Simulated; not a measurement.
La2O3: energy above given cell and pressure against volume ratio

All results are calculated. Plane-wave density functional theory, PAW datasets, Gaussian smearing 0.05 eV: equation of state, the given zero-pressure cell scaled in volume with shape and atoms relaxed.

The cell before it is scaled or strained (space group P-62m, No. 189):
```
cell vectors (Å)
   6.3310     0.0000     0.0000
  -3.1655     5.4828     0.0000
   0.0000     0.0000     3.2843
atoms (fractions of the cell vectors)
La  0.33330  0.66670  0.50000
La  0.66670  0.33330  0.50000
O   0.49910  0.49910  0.00000
O   0.50090  0.00000  0.00000
O   0.00000  0.50090  0.00000
```

Settings of every row: functional revPBE; exact exchange fraction 0; fraction rule fixed; exchange screening 0 Å⁻¹; dispersion D4; spin treatment none; moment partition spheres; spin axis none; wave cutoff 420 eV; k mesh 8x8x4.

Atom hubbard u: 0 on all atoms.

Limits: no spin-orbit coupling, which matters for these elements.

```csv
row,volume ratio,V (Å³/atom),energy above given cell (meV per atom),pressure (GPa)
1,0.96,21.888,?,?
2,0.98,22.344,2.83,1.89
3,1,22.8,0,0.15
4,1.02,23.256,1.9,-1.45
5,1.04,23.712,8.11,-2.9
```

Question: what energy above given cell and pressure should row 1 give?

Worked fit of energy above given cell. Take u = (V_r/V)^(2/3) − 1 with V_r = 23.028 Å³ an atom, which is twice the finite (Eulerian) strain; such expansions in the strain, on which the Birch-Murnaghan equation of state is built, carry the rest volume and the bulk modulus. The shown rows have u = 0.02031, 0.00666, -0.00655, -0.01932. Least squares give energy above given cell = 0.385 − 146.13 × u + 13125.6 × u² meV per atom; a straight line predicts inner rows, each left out in turn, worse (root mean square 3.3 against 0.013 meV per atom). The rows lie off it by 0.00, 0.01, -0.01, 0.00. Its lowest point lies at u = 0.0056, or V = 22.84 Å³ an atom, and the curvature there gives the bulk modulus with shape and atoms relaxed, B = (4/9)(1 + u)² E″(u)/V = 82.8 GPa. The withheld row has u = 0.03443, so the fit gives 0.385 − 146.13 × (0.03443) + 13125.6 × (0.03443)² = 10.91 meV per atom.

The calculation gave 10.9 meV per atom. The fit lies 0.01 meV per atom (0.092 % of the column's range) above it, one unit of the last digit. This row lies beyond the range of the fit.

Worked fit of pressure. Take u = (V_r/V)^(2/3) − 1 with V_r = 23.028 Å³ an atom, which is twice the finite (Eulerian) strain; such expansions in the strain, on which the Birch-Murnaghan equation of state is built, carry the rest volume and the bulk modulus. The shown rows have u = 0.02031, 0.00666, -0.00655, -0.01932. Least squares give pressure = −0.668 + 120.66 × u + 262.9 × u² GPa; a straight line predicts inner rows, each left out in turn, worse (root mean square 0.066 against 0.0064 GPa). All shown rows lie on it to the printed digit. The pressure vanishes at u = 0.0055, or V = 22.84 Å³ an atom, and there the bulk modulus with shape and atoms relaxed is B = −V dP/dV = (2/3)(1 + u) dP/du = 82.8 GPa. The withheld row has u = 0.03443, so the fit gives −0.668 + 120.66 × (0.03443) + 262.9 × (0.03443)² = 3.80 GPa.

The calculation gave 3.8 GPa. The fit meets it to the printed digit. This row lies beyond the range of the fit.

Cost: 5 of the runs behind this (inputs of 5 atoms) needed 7 to 7.5 s of wall time each (median 7.4 s), on 8 threads of Arm Neoverse V1. Launch command: `dft run input.yaml --threads 8 --pin off --max-ram 12288MiB --backend cpu --events-out ev --progress --plain --runs-dir out`. The hosts were shared, and the program was a development build.
